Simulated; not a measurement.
# PtS (P4_2/mmc): notebook

Aim: see how the results for PtS move with the level of theory and the settings. Levels: HSE03, HSEsol, r2SCAN0, r2SCANh. Tasks: band structure.

Everything below comes from runs of the program. Logs are shortened: lines on timing, memory, paths and dates and some standing lists are left out, and cuts for length are marked.

**1. The structure**

It takes space group P4_2/mmc (No. 131, tetragonal). Conventional cell: a = 3.494 Å, b = 3.494 Å, c = 6.116 Å, α = 90.00°, β = 90.00°, γ = 90.00°. Around Pt (site symmetry mmm) lie 4 S at 2.32 Å. S (site symmetry -4m2) has 4 Pt at 2.32 Å as nearest neighbours.

The cell comes from a database or a generator and needn't be the stable form of this composition.

**2. Band structure, HSE03**

input reads:

```
crystal:
  lattice:
    - [3.49446173, 0.0, 0.0]
    - [0.0, 3.49446173, 0.0]
    - [0.0, 0.0, 6.11629389]
  atoms:
    - { symbol: Pt, position: [0.0, 0.5, 0.0] }
    - { symbol: Pt, position: [0.5, 0.0, 0.5] }
    - { symbol: S, position: [0.0, 0.0, 0.25] }
    - { symbol: S, position: [0.0, 0.0, 0.75] }
hamiltonian:
  xc: { exchange: pbe, correlation: pbe, exx: { coeff: 0.25, omega: 0.3 } }
  pseudopotentials: { kind: paw }
kpoints:
  mp_grid: { grid: [4, 4, 3] }
  band_path:
    path:
      - [[0.0, 0.0, 0.0], [0.0, 0.5, 0.0], [0.5, 0.5, 0.0], [0.0, 0.0, 0.0], [0.0, 0.0, 0.5], [0.0, 0.5, 0.5], [0.5, 0.5, 0.5], [0.0, 0.0, 0.5]]
      - [[0.0, 0.5, 0.0], [0.0, 0.5, 0.5]]
      - [[0.5, 0.5, 0.0], [0.5, 0.5, 0.5]]
    npoints: 4
scf:
  occupations: { method: fermi_dirac, width: 0.05 }
  n_extra_bands: 10
output:
  forces: true
  stress: true
  eigenvalues: true
  fatbands: false
  write_density: true
  write_potential: true
  elf: true
  volumetric_format: npy
```

Potentials or basis: built-in PAW.

The program printed:

```text
[... 2 lines left out ...]
scf.n_extra_bands = 10 over 24 filled bands (N_el = 48.0): the run solves 34 bands
GPUs: using 1 of 1 available (devices: 1).
Engine: dft, x86_64-unknown-linux-gnu
Pseudopotentials: kind: paw
Pseudopotential: Pt, paw, valence charge 18, recommended cutoff 420 eV (normal), Pt.paw
Pseudopotential: S, paw, valence charge 6, recommended cutoff 420 eV (normal), S.paw
Functional definition: unnamed
  parameter a_1 = 0.25
  parameter omega_1 = 0.3/angstrom
  exchange = pbe_x + (-a_1)*pbe_x_sr(omega_1) + a_1*exact_x_sr(omega_1)
  correlation = pbe_c
device memory: the entry about to start is reckoned to put 0.9 GiB on a device that reports 69.4 GiB free (of which the cap on the GPU budget leaves the run 18.0 GiB)
GPU FFT provider: cuFFT
GPU libraries: cuBLAS 13.8.2, cuFFT 12.4.0, cuSOLVER 12.3.4
Crystal: 4 atoms, lattice volume = 74.688 Å³
Basis set: ecut = 420 eV, 1449 PW (Γ), exchange–correlation on 48×48×90 points (8 copies of the dense FFT grid, shifted against one another)
Bands: 34, of which v1, the nominal top of the filled ones, is band 24 counted from 1 (23 counted from 0)
Symmetry: 16 space group operations
Space group: P42/mmc (ITA 131), of the structure as read, at distance tolerance 4.2e-5 Å
k-points: 12 of 48
Non-local potential: Pt, projectors of the file, l = 0: 3, l = 1: 2, l = 2: 2, l = 3: 1
Non-local potential: S, projectors of the file, l = 0: 2, l = 1: 2, l = 2: 2
PAW form: soft (Blöchl's): semilocal exchange-correlation on the pseudo side does not see the compensation charge
PAW frozen core: Pt, regenerated for the run's functional, and the local potential with it (the file was generated under x = pbe(κ = 0.804, μ = 0.2195149727645171), c = pbe(β = 0.06672455060314922))
PAW frozen core: S, regenerated for the run's functional, and the local potential with it (the file was generated under x = pbe(κ = 0.804, μ = 0.2195149727645171), c = pbe(β = 0.06672455060314922))
PAW one-centre angular grid: Pt, 590 points (default); XC on 64 Gauss nodes
PAW one-centre angular grid: S, 110 points (default); XC on 64 Gauss nodes
Initial density: superposition of atomic densities (neutral atoms: chi_scale 0, normalization atom), corrected by the library's trained network
Initial wavefunctions: pseudopotential atomic-orbital guess
GPU buffer pool allocated for 25920 grid points (all kernels)
GPU transforms: local potential and band sums: pruned to the plane-wave sphere, on 24×24×45
Functional: x = pbe(κ = 0.804, μ = 0.2195149727645171), c = pbe(β = 0.06672455060314922), warm-up for x = pbe(κ = 0.804, μ = 0.2195149727645171) + 0.25 (exact − pbe) at short range (hse, ω = 0.3 Å⁻¹), c = pbe(β = 0.06672455060314922)
SCF iter   1: F=—  HF=-26851.870676 eV  |F-HF|=—  |Δ(HF+E_count)|=         —  Δρ=5.82e-3  dr2=2.62e-2  ethr=1.77e-3  ⟨swp⟩=10.3  Hψ=1933  notcnv=0
preconditioner: auto → none  [insulator: Δε(μ)=0.499 eV  Ē_g=11.410 eV  σ=0.050 eV  W_gap=0.98  n_scr=16 (ndim 8)  ℏωp=24.3 eV  f_vac=0.014  D(μ)=0.02/eV (n_scr^D=0)]
SCF iter   2: F=—  HF=-26851.868538 eV  |F-HF|=—  |Δ(HF+E_count)|=   2.14e-3  Δρ=3.66e-3  dr2=1.47e-2  ethr=5.45e-5  ⟨swp⟩=4.6  Hψ=1214  notcnv=0  defer=1
iter 3 solved again at ethr=7.94e-7 eV; its pass at ethr=3.07e-5 eV (dr2=3.81e-4 eV) is discarded
SCF iter   3: F=—  HF=-26851.865228 eV  |F-HF|=—  |Δ(HF+E_count)|=   3.31e-3  Δρ=1.10e-3  dr2=3.85e-4  ethr=7.94e-7  ⟨swp⟩=3.2  Hψ=1601  notcnv=0
SCF iter   4: F=—  HF=-26851.865601 eV  |F-HF|=—  |Δ(HF+E_count)|=   3.73e-4  Δρ=3.25e-4  dr2=2.49e-5  ethr=7.94e-7  ⟨swp⟩=3.0  Hψ=806  notcnv=0
SCF iter   5: F=-26851.865670 eV  HF=-26851.865669 eV  |F-HF|=8.36e-7  |Δ(HF+E_count)|=   6.74e-5  Δρ=3.12e-5  dr2=3.52e-7  ethr=5.19e-8  ⟨swp⟩=3.0  Hψ=872  notcnv=0
SCF 1 stopped early in 5 iterations: F = -26851.865670 eV  dr2 = 3.52e-7
device memory: the entry about to start is reckoned to put 1.5 GiB on a device that reports 70.9 GiB free (of which the cap on the GPU budget leaves the run 18.0 GiB)
GPU FFT provider: cuFFT
GPU libraries: cuBLAS 13.8.2, cuFFT 12.4.0, cuSOLVER 12.3.4
Initial density: handed on by an earlier stage of this run
Initial wavefunctions: those handed on with the density
GPU buffer pool allocated for 25920 grid points (all kernels)
GPU transforms: local potential and band sums: pruned to the plane-wave sphere, on 24×24×45
Functional: x = pbe(κ = 0.804, μ = 0.2195149727645171) + 0.25 (exact − pbe) at short range (hse, ω = 0.3 Å⁻¹), c = pbe(β = 0.06672455060314922)
Exchange kernel: α = 0.2500, screened, ω = 0.3000 Å⁻¹, Wigner–Seitz truncation, v(0) = 502.1718 eV·Å³, q-mesh 4×4×3, nearest image of the exchange supercell L = 13.98 Å, pair-density grid 18×18×30, without the augmentation charges, whose exchange is taken in its separable form by FFT convolution over the k-point mesh (sized by the pseudopotential files, 24×24×45 at the most), smooth part of the exact exchange by density-matrix convolution in up to 1.69 GiB of GPU memory as planned if the GPU has room (build and FFT work areas not counted)
Frozen-core exchange: fock
SCF iter   1: F=—  HF=-26857.769857 eV  |F-HF|=—  |Δ(HF+E_count)|=         —  Δρ=1.12e-2  dr2=8.96e-2  ethr=7.33e-9  ⟨swp⟩=9.6  Hψ=2504  notcnv=0
preconditioner: auto → none  [insulator: Δε(μ)=1.462 eV  Ē_g=12.891 eV  σ=0.050 eV  W_gap=1.00  n_scr=16 (ndim 8)  ℏωp=24.3 eV  f_vac=0.012  D(μ)=0.00/eV (n_scr^D=0)]
SCF iter   2: F=—  HF=-26857.753681 eV  |F-HF|=—  |Δ(HF+E_count)|=   1.62e-2  Δρ=7.36e-3  dr2=4.36e-2  ethr=7.33e-9  ⟨swp⟩=6.4  Hψ=2159  notcnv=0
SCF iter   3: F=—  HF=-26857.744765 eV  |F-HF|=—  |Δ(HF+E_count)|=   8.92e-3  Δρ=3.20e-3  dr2=4.96e-3  ethr=7.33e-9  ⟨swp⟩=5.8  Hψ=1883  notcnv=0
SCF iter   4: F=—  HF=-26857.765523 eV  |F-HF|=—  |Δ(HF+E_count)|=   2.08e-2  Δρ=1.83e-3  dr2=9.31e-4  ethr=7.33e-9  ⟨swp⟩=5.4  Hψ=1823  notcnv=0
SCF iter   5: F=—  HF=-26857.765221 eV  |F-HF|=—  |Δ(HF+E_count)|=   3.02e-4  Δρ=2.07e-4  dr2=8.78e-5  ethr=7.33e-9  ⟨swp⟩=4.8  Hψ=1237  notcnv=0
SCF iter   6: F=—  HF=-26857.765732 eV  |F-HF|=—  |Δ(HF+E_count)|=   5.11e-4  Δρ=3.40e-4  dr2=3.45e-5  ethr=7.33e-9  ⟨swp⟩=4.9  Hψ=1342  notcnv=0
SCF iter   7: F=-26857.765720 eV  HF=-26857.765720 eV  |F-HF|=8.76e-8  |Δ(HF+E_count)|=   1.13e-5  Δρ=3.97e-5  dr2=3.27e-6  ethr=7.33e-9  ⟨swp⟩=3.1  Hψ=996  notcnv=0
SCF 2 stopped early in 7 iterations: F = -26857.765720 eV  dr2 = 3.27e-6
hybrid outer 1: dexx = +2.542e-2 eV, tail = 7.55e-5 eV
GPU FFT provider: cuFFT
GPU libraries: cuBLAS 13.8.2, cuFFT 12.4.0, cuSOLVER 12.3.4
GPU buffer pool allocated for 25920 grid points (all kernels)
GPU transforms: local potential and band sums: pruned to the plane-wave sphere, on 24×24×45
Exchange kernel: α = 0.2500, screened, ω = 0.3000 Å⁻¹, Wigner–Seitz truncation, v(0) = 502.1718 eV·Å³, q-mesh 4×4×3, nearest image of the exchange supercell L = 13.98 Å, pair-density grid 18×18×30, without the augmentation charges, whose exchange is taken in its separable form by FFT convolution over the k-point mesh (sized by the pseudopotential files, 24×24×45 at the most), smooth part of the exact exchange by density-matrix convolution in up to 1.69 GiB of GPU memory as planned if the GPU has room (build and FFT work areas not counted)
Frozen-core exchange: fock
SCF iter   1: F=—  HF=-26857.765578 eV  |F-HF|=—  |Δ(HF+E_count)|=         —  Δρ=1.27e-4  dr2=3.99e-6  ethr=7.87e-7  ⟨swp⟩=3.8  Hψ=989  notcnv=0
preconditioner: auto → none  [insulator: Δε(μ)=1.540 eV  Ē_g=12.862 eV  σ=0.050 eV  W_gap=1.00  n_scr=16 (ndim 8)  ℏωp=24.3 eV  f_vac=0.015  D(μ)=0.00/eV (n_scr^D=0)]
SCF iter   2: F=—  HF=-26857.765581 eV  |F-HF|=—  |Δ(HF+E_count)|=   3.65e-6  Δρ=3.90e-5  dr2=2.53e-7  ethr=6.30e-9  ⟨swp⟩=3.2  Hψ=784  notcnv=0
SCF iter   3: F=—  HF=-26857.765582 eV  |F-HF|=—  |Δ(HF+E_count)|=   1.21e-7  Δρ=1.51e-5  dr2=3.58e-8  ethr=5.03e-10  ⟨swp⟩=3.8  Hψ=880  notcnv=0
SCF iter   4: F=-26857.765582 eV  HF=-26857.765582 eV  |F-HF|=2.75e-9  |Δ(HF+E_count)|=   7.06e-9  Δρ=7.48e-6  dr2=8.42e-9  ethr=7.09e-11  ⟨swp⟩=3.3  Hψ=876  notcnv=0  defer=1
SCF 3 converged in 4 iterations: F = -26857.765582 eV  dr2 = 8.42e-9
  Residual-converged pass: ⟨swp⟩=3.0  Hψ=825  notcnv=0  max |occ|·‖R‖ = 2.4e-6 eV (tolerance 2.4e-6 eV)  dr2=8.37e-9  dr2_onsite=1.41e-9  max |Δocc| = 9.3e-16
hybrid outer 2: dexx = +1.664e-6 eV, tail = 7.94e-8 eV, Δε = 3.16e-3 eV (about 9.18e-5 eV left of the loop's levels)
device memory: the entry about to start is reckoned to put 0.6 GiB on a device that reports 69.5 GiB free (of which the cap on the GPU budget leaves the run 18.0 GiB)
NSCF: frozen V_eff on 39 k-points, pencils in batches of 32, up to order 152
hybrid SCF converged: 2 outer / 11 inner (+5 warm-up), last move |dexx| = 1.66e-6 eV, tail = 7.94e-8 eV
Stability not checked: this state was not tested for a lower state beside it, because the functional holds exact exchange (a hybrid, or Hartree-Fock), whose exchange loop this test does not read (fock_operator; see scf.lower_state_search)
Free energy (F): -26857.765578 eV
Frozen-core exchange: fock
Harris-Foulkes:  -26857.765578 eV  (|F-HF|=2.75e-9)
Internal energy: -26857.765578 eV  (E = F + TS)
E sigma→0 (E₀):  -26857.765578 eV
Entropy (-TS):   -0.000000 eV (-0.000 meV/atom)
Fermi energy:    12.331795 eV
--- Per-component energies (eV) ---
  E_band       = -673.914568
  E_kinetic    = 1495.012862
  E_local      = -4870.568585  (includes V_loc(G=0)·N_el)
  E_nonlocal   = 458.518605
  E_hartree    = 1854.581047
  E_xc         = -581.564745
  E_vxc        = -627.555305  (∫ρ·V_xc dr)
  E_exx        = -142.784576  (= α·E_x^exact, valence–valence)
  E_paw        = -20109.153356  (= ΣΔE_a)
  E_vpaw       = -552.914973  (= ΣTr[D̂ρ^β])
  E_aug_tail   = 0.000384  (compensation charges beyond the density's cutoff)
  E_ewald      = -4957.556901
  E_core_change = -4.250312  (= ΣΔE_core)
  E_smearing   = -0.000000  (= −TS)
  E_closure    = -0.000000  (closes the sum)
  Σ components = -26857.765578   (vs F -26857.765578, Δ=0.00e0)
--- Forces (eV/Å), atoms counted from 1 ---
  atom   1  Pt     0.00000000    -0.00000000     0.00000000
  atom   2  Pt     0.00000000     0.00000000     0.00000000
  atom   3  S      0.00000000     0.00000000     0.00000000
  atom   4  S     -0.00000000     0.00000000     0.00000000
  max |Σ_I F_I| component: 5.36e-29 eV/Å
--- Stress (GPa, compression-positive) ---
        0.442072       0.000000       0.000000
        0.000000       0.442072       0.000000
        0.000000       0.000000      -1.764985
  P = ⅓ Tr σ = -0.2936 GPa (-2.936 kbar)
--- Band table (eV; the first three rows and the last of 12) ---
[... 4 lines left out ...]
```

It took 29 s on 1 × NVIDIA H100 80GB HBM3 with 2 threads of AMD EPYC 7R13 (Zen 3), shared host; peak memory 1.8 GiB.

What came out:

| Item | Value |
| --- | --- |
| Free energy | -26857.7656 eV |
| Pressure | -0.3 GPa |
| Band gap on the k mesh | 1.54 eV, direct |
| Band gap along the path | 1.47 eV, indirect (least direct gap 1.54 eV) |

Stress tensor (GPa, compression positive):
```
 0.44  0.00  0.00
 0.00  0.44  0.00
 0.00  0.00 -1.76
```

Levels at the corners of the path, in eV from the valence-band top:
```tsv
point	band 22	band 23	band 24	band 25	band 26	band 27
Γ	-2.04	-1.94	-1.16	4.50	4.50	4.79
X	-0.99	-0.49	-0.20	2.24	3.73	3.95
M	-2.17	0.00	0.00	1.54	2.12	5.55
Γ	-2.04	-1.94	-1.16	4.50	4.50	4.79
Z	-2.20	-0.25	-0.25	2.47	2.47	6.79
R	-1.92	-1.86	-0.56	3.22	4.53	4.73
A	-1.08	-0.25	-0.25	2.81	2.81	4.22
Z	-2.20	-0.25	-0.25	2.47	2.47	6.79
X	-0.99	-0.49	-0.20	2.24	3.73	3.95
R	-1.92	-1.86	-0.56	3.22	4.53	4.73
M	-2.17	0.00	0.00	1.54	2.12	5.55
A	-1.08	-0.25	-0.25	2.81	2.81	4.22
```

Caveat: the k mesh is coarse (spacing up to 0.45 Å⁻¹), so the values aren't converged, least of all with exact exchange; the k mesh misses the band edges, so the gap on the mesh is wider than the one along the path; spin-orbit coupling is left out, which moves the levels of the heavy elements; the PAW data sets come from PBE, with cores solved anew for the run's functional, which leaves a small shift of forces and pressure; the thresholds are loose for stress.

**3. Band structure, HSEsol**

Changes to input since step 2:

```diff
@@ -11,3 +11,6 @@
 hamiltonian:
-  xc: { exchange: pbe, correlation: pbe, exx: { coeff: 0.25, omega: 0.3 } }
+  xc:
+    exchange: hjs_pbesol
+    correlation: pbesol
+    exx: { coeff: 0.25, omega: 0.207 }
   pseudopotentials: { kind: paw }
```

Potentials or basis: built-in PAW.

Run time: 29 s. Hardware: 1 × NVIDIA H100 80GB HBM3 with 2 threads of AMD EPYC 7R13 (Zen 3), shared host; peak memory 1.8 GiB.

The run converged. Its results:

```yaml
Free_energy: -26626.9318 eV
Pressure: -4.2 GPa
Band_gap_on_the_k_mesh: 1.72 eV, direct
Band_gap_along_the_path: 1.61 eV, indirect (least direct gap 1.72 eV)
```

Stress tensor (GPa, compression positive):
```
-3.13  0.00  0.00
 0.00 -3.13  0.00
 0.00  0.00 -6.23
```

Levels at the corners of the path, in eV from the valence-band top:
```tsv
point	band 21	band 22	band 23	band 24	band 25	band 26	band 27	band 28
Γ	-2.38	-2.08	-2.00	-1.13	4.73	4.73	4.95	6.37
X	-2.42	-0.99	-0.50	-0.18	2.34	3.95	4.16	6.33
M	-2.66	-2.21	0.00	0.00	1.72	2.19	5.79	7.12
Γ	-2.38	-2.08	-2.00	-1.13	4.73	4.73	4.95	6.37
Z	-2.23	-2.23	-0.23	-0.23	2.65	2.65	6.95	6.95
R	-2.17	-1.97	-1.84	-0.57	3.41	4.76	4.85	7.06
A	-1.08	-1.08	-0.25	-0.25	3.00	3.00	4.33	4.33
Z	-2.23	-2.23	-0.23	-0.23	2.65	2.65	6.95	6.95
X	-2.42	-0.99	-0.50	-0.18	2.34	3.95	4.16	6.33
R	-2.17	-1.97	-1.84	-0.57	3.41	4.76	4.85	7.06
M	-2.66	-2.21	0.00	0.00	1.72	2.19	5.79	7.12
A	-1.08	-1.08	-0.25	-0.25	3.00	3.00	4.33	4.33
```

Caveat: the k mesh is coarse (spacing up to 0.45 Å⁻¹), so the values aren't converged, least of all with exact exchange; the k mesh misses the band edges, so the gap on the mesh is wider than the one along the path; spin-orbit coupling is left out, which moves the levels of the heavy elements; the PAW data sets come from PBE, with cores solved anew for the run's functional, which leaves a small shift of forces and pressure; the thresholds are loose for stress.

**4. Band structure, r2SCAN0**

Changes to input since step 3:

```diff
@@ -11,6 +11,3 @@
 hamiltonian:
-  xc:
-    exchange: hjs_pbesol
-    correlation: pbesol
-    exx: { coeff: 0.25, omega: 0.207 }
+  xc: r2scan0
   pseudopotentials: { kind: paw }
@@ -32,5 +29 @@
   fatbands: false
-  write_density: true
-  write_potential: true
-  elf: true
-  volumetric_format: npy
```

Run time: 36 s. Hardware: 1 × NVIDIA H100 80GB HBM3 with 2 threads of AMD EPYC 7R13 (Zen 3), shared host; peak memory 1.9 GiB.

The run converged. Its results:

- Free energy: -26880.2952 eV
- Pressure: -2.0 GPa
- Band gap on the k mesh: 2.75 eV, direct
- Band gap along the path: 2.55 eV, indirect (least direct gap 2.75 eV)

Stress tensor (GPa, compression positive):
```
-1.27  0.00  0.00
 0.00 -1.27  0.00
 0.00  0.00 -3.47
```

Levels at the corners of the path, in eV from the valence-band top:
```csv
point,band 21,band 22,band 23,band 24,band 25,band 26,band 27,band 28
Γ,-2.40,-2.12,-2.02,-1.04,5.75,5.75,6.13,7.61
X,-2.47,-0.95,-0.50,-0.10,3.35,4.93,5.20,7.53
M,-2.73,-2.25,0.00,0.00,2.75,3.23,6.88,8.30
Γ,-2.40,-2.12,-2.02,-1.04,5.75,5.75,6.13,7.61
Z,-2.21,-2.21,-0.12,-0.12,3.56,3.56,8.15,8.15
R,-2.22,-1.98,-1.82,-0.56,4.44,5.78,5.95,8.19
A,-1.02,-1.02,-0.26,-0.26,4.04,4.04,5.42,5.42
Z,-2.21,-2.21,-0.12,-0.12,3.56,3.56,8.15,8.15
X,-2.47,-0.95,-0.50,-0.10,3.35,4.93,5.20,7.53
R,-2.22,-1.98,-1.82,-0.56,4.44,5.78,5.95,8.19
M,-2.73,-2.25,0.00,0.00,2.75,3.23,6.88,8.30
A,-1.02,-1.02,-0.26,-0.26,4.04,4.04,5.42,5.42
```

Caveat: the k mesh is coarse (spacing up to 0.45 Å⁻¹), so the values aren't converged, least of all with exact exchange; the k mesh misses the band edges, so the gap on the mesh is wider than the one along the path; spin-orbit coupling is left out, which moves the levels of the heavy elements; the PAW data sets come from PBE, with cores solved anew for the run's functional, which leaves a small shift of forces and pressure; the thresholds are loose for stress.

**5. Band structure, r2SCANh**

Changes to input since step 4:

```diff
@@ -11,3 +11,3 @@
 hamiltonian:
-  xc: r2scan0
+  xc: r2scanh
   pseudopotentials: { kind: paw }
```

Wall time 38 s (1 × NVIDIA H100 80GB HBM3 with 2 threads of AMD EPYC 7R13 (Zen 3), shared host); peak memory 1.9 GiB.

Results (log left out):

- Free energy: -26884.4990 eV
- Pressure: -0.7 GPa
- Band gap on the k mesh: 1.54 eV, direct
- Band gap along the path: 1.52 eV, indirect (least direct gap 1.54 eV)

Stress tensor (GPa, compression positive):
```
-0.31  0.00  0.00
 0.00 -0.31  0.00
 0.00  0.00 -1.60
```

Levels at the corners of the path, in eV from the valence-band top:
```csv
point,band 21,band 22,band 23,band 24,band 25,band 26,band 27,band 28
Γ,-2.26,-1.95,-1.94,-1.28,4.54,4.54,4.97,6.53
X,-2.26,-0.92,-0.46,-0.21,2.34,3.73,3.94,6.35
M,-2.51,-2.04,0.00,0.00,1.54,2.30,5.52,7.09
Γ,-2.26,-1.95,-1.94,-1.28,4.54,4.54,4.97,6.53
Z,-2.10,-2.10,-0.20,-0.20,2.47,2.47,7.00,7.00
R,-2.02,-1.95,-1.88,-0.53,3.23,4.58,4.91,6.91
A,-1.04,-1.04,-0.23,-0.23,2.83,2.83,4.41,4.41
Z,-2.10,-2.10,-0.20,-0.20,2.47,2.47,7.00,7.00
X,-2.26,-0.92,-0.46,-0.21,2.34,3.73,3.94,6.35
R,-2.02,-1.95,-1.88,-0.53,3.23,4.58,4.91,6.91
M,-2.51,-2.04,0.00,0.00,1.54,2.30,5.52,7.09
A,-1.04,-1.04,-0.23,-0.23,2.83,2.83,4.41,4.41
```

Caveat: the k mesh is coarse (spacing up to 0.45 Å⁻¹), so the values aren't converged, least of all with exact exchange; spin-orbit coupling is left out, which moves the levels of the heavy elements; the PAW data sets come from PBE, with cores solved anew for the run's functional, which leaves a small shift of forces and pressure; the thresholds are loose for stress.

**6. Overview**

```tsv
level	cutoff (eV)	gap on the mesh (eV)	pressure (GPa)
HSE03	420	1.54	-0.3
HSEsol	420	1.72	-4.2
r2SCAN0	500	2.75	-2.0
r2SCANh	500	1.54	-0.7
```

Alike in all rows: task band structure; potentials or basis built-in PAW; no spin polarisation; cell as given; k mesh 4 × 4 × 3; smearing fermi-dirac 0.05 eV; the mesh is coarse, so values aren't converged.

Caveats: all runs use coarse meshes; spin-orbit coupling is left out, which moves the levels of the heavy elements; the PAW data sets come from PBE, with cores solved anew for the run's functional, which leaves a small shift of forces and pressure; the thresholds are loose for stress; the k mesh misses the band edges, so the gap on the mesh is wider than the one along the path (some runs).

Absolute energies hang on the potentials; compare differences alone.
